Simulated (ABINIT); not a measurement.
# BaZn2P2 (I4/mmm) in ABINIT: reference runs, part 2 of 2

ABINIT 10.8.3 (patched build). The steps go on from the part before.

### Step 3. Single point, PBE

Input file run.py:

```python
import json, os
import numpy as np
from ase.units import GPa
from ase.calculators.abinit import Abinit, AbinitProfile
from ase import Atoms

atoms = Atoms(['Ba', 'Zn', 'Zn', 'P', 'P'],
              cell=[[-2.0095, 2.0095, 6.614], [2.0095, -2.0095, 6.614], [2.0095, 2.0095, -6.614]],
              scaled_positions=[[0.0, 0.0, 0.0], [0.25, 0.75, 0.5], [0.75, 0.25, 0.5], [0.6393, 0.6393, 0.0], [0.3607, 0.3607, 0.0]],
              pbc=True)

profile = AbinitProfile(command='abinit', pp_paths=[os.path.abspath('pseudos')])
params = dict(
    pps='pawxml', xc='PBE',
    ecut=598.6505,
    pawecutdg=1197.301,
    kptopt=1,
    ngkpt=[9, 9, 9],
    nshiftk=1,
    shiftk=[0.0, 0.0, 0.0],
    ixc=11,
    nband=27,
    occopt=3,
    tsmear=0.05,
    nstep=100,
    tolvrs=1e-09,
    prtwf=0,
    prtden=0,
)

atoms.calc = Abinit(profile=profile, directory='run', **params)
energy = atoms.get_potential_energy()
forces = atoms.get_forces()
stress = atoms.get_stress()
print(f'energy {energy:.6f} eV')
print('forces (eV/A)')
print(np.round(forces, 5))
print('stress (GPa, Voigt, tension positive)', np.round(stress / GPa, 4))
json.dump(dict(energy=energy, forces=forces.tolist(), stress=stress.tolist(), cell=atoms.cell.tolist(), frac=atoms.get_scaled_positions(wrap=False).tolist()), open('results.json', 'w'))
```

Potentials or basis: JTH PAW PBE v2.0.

Command:

```sh
$ python run.py
```

Log:

```text
energy -4568.984146 eV
forces (eV/A)
[[-0.      -0.       0.     ]
 [-0.      -0.       0.     ]
 [-0.      -0.       0.     ]
 [-0.       0.       0.04903]
 [ 0.       0.      -0.04903]]
stress (GPa, Voigt, tension positive) [-0.6737 -0.6737 -0.5169  0.      0.      0.    ]
```

abinit.in:

```text
ecut 598.6505 eV
ixc 11
kptopt 1
natom 5
nband 27
ngkpt
9 9 9
nshiftk 1
nsppol 1
nstep 100
occopt 3
pawecutdg 1197.301 eV
prtden 0
prtwf 0
shiftk
0.0 0.0 0.0
tolvrs 1e-09
tsmear 0.05 eV
#Definition of the unit cell
acell
1.00000000000000 1.00000000000000 1.00000000000000 Angstrom
rprim
-2.00950000000000 2.00950000000000 6.61400000000000
2.00950000000000 -2.00950000000000 6.61400000000000
2.00950000000000 2.00950000000000 -6.61400000000000
chkprim 0 # Allow non-primitive cells
#Definition of the atom types
ntypat 3
znucl 15 30 56
#Enumerate different atomic species
typat
 3 2 2 1 1
pseudos "./pseudos/P.GGA_PBE-JTH.xml,
./pseudos/Zn.GGA_PBE-JTH.xml,
./pseudos/Ba.GGA_PBE-JTH.xml"
#Definition of the atoms
xcart
0.00000000000000 0.00000000000000 0.00000000000000
3.79740464986931 0.00000000000000 6.24932429814272
0.00000000000000 3.79740464986931 6.24932429814272
-0.00000000000000 0.00000000000000 15.98077209521057
0.00000000000000 -0.00000000000000 9.01652509736032
chkexit 1 # abinit.exit file in the running directory terminates after the current SCF
```

abinit.abo:

```text
.Version 10.8.3 of ABINIT
 Symmetries : space group I4/m m m (#139); Bravais tI (body-center tetrag.)
================================================================================
 Values of the parameters that define the memory need of the present run
     intxc =       0    ionmov =       0      iscf =      17    lmnmax =      18
     lnmax =       6     mgfft =      60  mpssoang =       3    mqgrid =    3001
     natom =       5  nloc_mem =       2    nspden =       1   nspinor =       1
    nsppol =       1      nsym =      16    n1xccc =       1    ntypat =       3
    occopt =       3   xclevel =       2
       mpw =        3582          nfft =      216000          nkpt =          75
 PAW method is used; the additional fine FFT grid is defined by:
   mgfftf=        90    nfftf =    729000
================================================================================
================================================================================

--------------------------------------------------------------------------------
------------- Echo of variables that govern the present computation ------------
--------------------------------------------------------------------------------
 -outvars: echo values of preprocessed input variables --------
            acell      1.8897261259E+00  1.8897261259E+00  1.8897261259E+00 Bohr
              amu      3.09737620E+01  6.53900000E+01  1.37327000E+02
          chkexit           1
          chkprim           0
             ecut      2.20000001E+01 Hartree
                       outvar_i_n : Printing only first  50 k-points.
              ixc          11
                       outvar_i_n : Printing only first  50 k-points.
         kptrlatt        9    0    0      0    9    0      0    0    9
          kptrlen      6.83532837E+01
            natom           5
            nband          27
            ngfft          60      60      60
          ngfftdg          90      90      90
             nkpt          75
            nstep         100
             nsym          16
           ntypat           3
                       prtocc : prtvol=0, do not print more k-points.
           occopt           3
        pawecutdg      4.40000002E+01 Hartree
         pawxcdev           0
           prtden           0
            prtwf           0
            rprim     -2.0095000000E+00  2.0095000000E+00  6.6140000000E+00
                       2.0095000000E+00 -2.0095000000E+00  6.6140000000E+00
                       2.0095000000E+00  2.0095000000E+00 -6.6140000000E+00
          spgroup         139
           tolvrs      1.00000000E-09
           tsmear      1.83746611E-03 Hartree
            typat      3  2  2  1  1
           useylm           1
                       outvars : Printing only first  50 k-points.
           xangst      0.0000000000E+00  0.0000000000E+00  0.0000000000E+00
                       2.0095000000E+00 -4.7000377860E-16  3.3070000000E+00
[... 213 lines left out ...]
              =  1.000000000000  1.000000000000  1.000000000000 angstroms
 Fermi (or HOMO) energy (hartree) =   0.25031   Average Vxc (hartree)=  -0.36451
 Eigenvalues (hartree) for nkpt=  75  k points:
 kpt#   1, nband= 27, wtk=  0.00137, kpt=  0.0000  0.0000  0.0000 (reduced coord)
  -0.78393   -0.24920   -0.23068   -0.23068   -0.18040   -0.11364   -0.03001   -0.02767
  -0.02515   -0.02515   -0.01336   -0.00966   -0.00966   -0.00673   -0.00287    0.00582
   0.07261    0.15678    0.15678    0.24444    0.24444    0.25427    0.26474    0.28589
   0.32149    0.34031    0.35681
      occupation numbers for kpt#   1
   2.00000    2.00000    2.00000    2.00000    2.00000    2.00000    2.00000    2.00000
   2.00000    2.00000    2.00000    2.00000    2.00000    2.00000    2.00000    2.00000
   2.00000    2.00000    2.00000    1.92094    1.92094    0.20761    0.00078    0.00000
   0.00000    0.00000    0.00000
 prteigrs : prtvol=0 or 1, do not print more k-points.

--- !EnergyTerms
iteration_state     : {dtset: 1, }
comment             : Components of total free energy in Hartree
kinetic             :  2.71727719335979E+01
hartree             :  5.26494125728500E+01
xc                  : -1.76464639596079E+01
Ewald energy        : -1.02538895459995E+02
psp_core            :  4.82555150178842E+00
local_psp           : -1.69252522969901E+02
PAW spherical_terms :  3.68831296671440E+01
internal            : -1.67907016714123E+02
'-kT*entropy'       : -5.36790361071584E-05
total_energy        : -1.67907070393159E+02
total_energy_eV     : -4.56898414589938E+03
...

--- !EnergyTermsDC
iteration_state     : {dtset: 1, }
comment             : '"Double-counting" decomposition of free energy'
band_energy         : -2.03866215369845E+00
Ewald energy        : -1.02538895459995E+02
psp_core            :  4.82555150178842E+00
xc_dc               : -5.29382243151616E+01
PAW spherical_terms : -1.52167937127929E+01
internal            : -1.67907024139859E+02
'-kT*entropy'       : -5.36790361071584E-05
total_energy_dc     : -1.67907077818895E+02
total_energy_dc_eV  : -4.56898434796395E+03
...

--- !EnergyTermsWithPAWCore
iteration_state     : {dtset: 1, }
comment             : 'Components of total free energy, including PAW core contributions'
Total energy        : -1.24120727206030E+04
Total energy DC     : -1.24120727280288E+04
Total energy (eV)   : -3.37749704913534E+05
Total energy DC (eV): -3.37749705115598E+05
...

 Cartesian components of stress tensor (hartree/bohr^3)
  sigma(1 1)= -2.28986263E-05  sigma(3 2)=  0.00000000E+00
  sigma(2 2)= -2.28986263E-05  sigma(3 1)=  0.00000000E+00
  sigma(3 3)= -1.75675307E-05  sigma(2 1)=  0.00000000E+00

-Cartesian components of stress tensor (GPa)         [Pressure=  6.2142E-01 GPa]
- sigma(1 1)= -6.73700844E-01  sigma(3 2)=  0.00000000E+00
- sigma(2 2)= -6.73700844E-01  sigma(3 1)=  0.00000000E+00
- sigma(3 3)= -5.16854598E-01  sigma(2 1)=  0.00000000E+00

== END DATASET(S) ==============================================================
================================================================================

 -outvars: echo values of variables after computation  --------
            acell      1.8897261259E+00  1.8897261259E+00  1.8897261259E+00 Bohr
           etotal     -1.6790707782E+02
            fcart     -4.6274619387E-21 -9.1363635737E-20  4.3368086899E-20
                      -4.6274619406E-21 -9.1363635741E-20  4.3368086898E-20
                      -4.6274619416E-21 -9.1363635740E-20  4.3368086899E-20
                      -2.5347634934E-19  9.3468345853E-20  9.5350265235E-04
                       2.6735873516E-19  1.8062256137E-19 -9.5350265235E-04
            rprim     -2.0095000000E+00  2.0095000000E+00  6.6140000000E+00
                       2.0095000000E+00 -2.0095000000E+00  6.6140000000E+00
                       2.0095000000E+00  2.0095000000E+00 -6.6140000000E+00
           strten     -2.2898626277E-05 -2.2898626277E-05 -1.7567530719E-05
                       0.0000000000E+00  0.0000000000E+00  0.0000000000E+00
           xangst      0.0000000000E+00  0.0000000000E+00  0.0000000000E+00
                       2.0095000000E+00 -4.7000377860E-16  3.3070000000E+00
                      -2.3500188930E-16  2.0095000000E+00  3.3070000000E+00
                      -1.1214563624E-16  1.1214563624E-16  8.4566603999E+00
                      -1.1306594665E-17  1.1306594665E-17  4.7713396001E+00
             xred      0.0000000000E+00  0.0000000000E+00  0.0000000000E+00
                       2.5000000000E-01  7.5000000000E-01  5.0000000000E-01
                       7.5000000000E-01  2.5000000000E-01  5.0000000000E-01
                       6.3929999999E-01  6.3929999999E-01  0.0000000000E+00
                       3.6070000001E-01  3.6070000001E-01  0.0000000000E+00
 Calculation completed.
```

Wall time 21 min (1 thread of Arm Neoverse V1, shared host); peak memory 0.54 GiB.

What came out:

```
Free energy                                           : -4568.9843 eV
Pressure                                              : 0.6 GPa
Largest force                                         : 0.049 eV/Å
Band gap on the k mesh                                : none (metal or under the smearing width)
Valence electrons inside the program's atomic spheres : Ba 6.50; Zn 10.77; P 1.57
```

Forces in eV/Å, atoms in the order of the input:
```
Ba   0.000  0.000  0.000
Zn   0.000  0.000  0.000
Zn   0.000  0.000  0.000
P    0.000  0.000  0.049
P    0.000  0.000 -0.049
```

Levels at points of the mesh, in eV from the Fermi level:
```
           k point  band 18  band 19  band 20  band 21  band 22  band 23  band 24  band 25  band 26  band 27
(0.00, 0.00, 0.00)    -2.54    -2.54    -0.16    -0.16     0.11     0.39     0.97     1.94     2.45     2.90
```

Caveat: this set's barium file shifts pressures by 1.5 GPa and gaps by 0.1 eV against other sets. Spin-orbit coupling is left out, which matters for the levels of Ba.
